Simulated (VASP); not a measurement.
Crystal: HBr.

```
H Br
1.0
     0.00000    2.82000    3.03150
     2.77750    0.00000    3.03150
     2.77750    2.82000    0.00000
H Br
1 1
Direct
  0.00000 0.00000 0.00000
  0.50000 0.50000 0.50000
```

- Program: VASP 6.6.1
- Task: relaxation of cell and atoms
- Functional: PBE
- Potentials or basis: VASP PAW PBE potentials, release 64 (H, Br)
- Cutoff: 520 eV
- k mesh: 8 × 8 × 8
- Occupations: gaussian, width 0.1 eV
- Spin: no spin polarisation

At the start: pressure -7.1 GPa; volume 23.74 Å³/atom.

Task: Where does the relaxation end?

Result: Over 49 steps the energy falls by 1102.1 meV/atom and the volume is 26.14 Å³/atom (+10.1 %); space group I4/mmm (No. 139, to 0.05 Å).

Step by step:
```tsv
step	energy change (eV)	largest force (eV/Å)	pressure (GPa)	volume (Å³)
1	0.0000	0.0000	-7.07	47.49
3	-0.6656	0.0000	14.73	23.86
5	-0.8080	0.0000	0.64	28.97
7	-0.9292	0.0000	3.39	27.86
9	-1.0788	0.0000	12.88	26.68
11	-1.2036	0.0000	19.44	27.24
13	-1.5180	0.0000	17.13	30.47
15	-1.7219	0.0000	12.21	32.95
17	-2.0183	0.0000	0.40	40.23
19	-2.0407	0.0000	-0.17	41.44
21	-2.1722	0.0000	1.34	45.66
23	-2.1933	0.0000	0.99	48.91
25	-2.2032	0.0000	-0.15	52.63
27	-2.2036	0.0000	-0.07	53.02
29	-2.2037	0.0000	-0.04	53.28
31	-2.2039	0.0000	-0.04	53.33
33	-2.2040	0.0000	0.01	53.18
35	-2.2041	0.0000	-0.07	52.88
37	-2.2041	0.0000	-0.04	53.01
39	-2.2041	0.0000	-0.05	52.95
41	-2.2042	0.0000	-0.05	52.89
43	-2.2042	0.0000	0.00	52.64
45	-2.2042	0.0000	0.04	52.56
47	-2.2042	0.0000	0.01	52.57
49	-2.2042	0.0000	-0.02	52.27
```

Final structure:
```yaml
crystal:
  lattice:
    - [0.00000, 3.92886, 3.95298]
    - [1.68290, 0.00000, 3.95298]
    - [1.68290, 3.92886, 0.00000]
  atoms:
    - { symbol: H, position: [0.00000, 0.00000, 0.00000] }
    - { symbol: Br, position: [0.50000, 0.50000, 0.50000] }
```

Caveat: the volume moved by +10 % from the deposited cell, more than functionals usually miss.

Time and hardware: the PBE cell relaxation behind this (2 atoms in its input) took 12 min of wall time on one MPI rank of AMD EPYC 7R13 (Zen 3). Command: `mpirun -np 1 vasp_std > vasp.out`. The host was shared, so the time is rough.
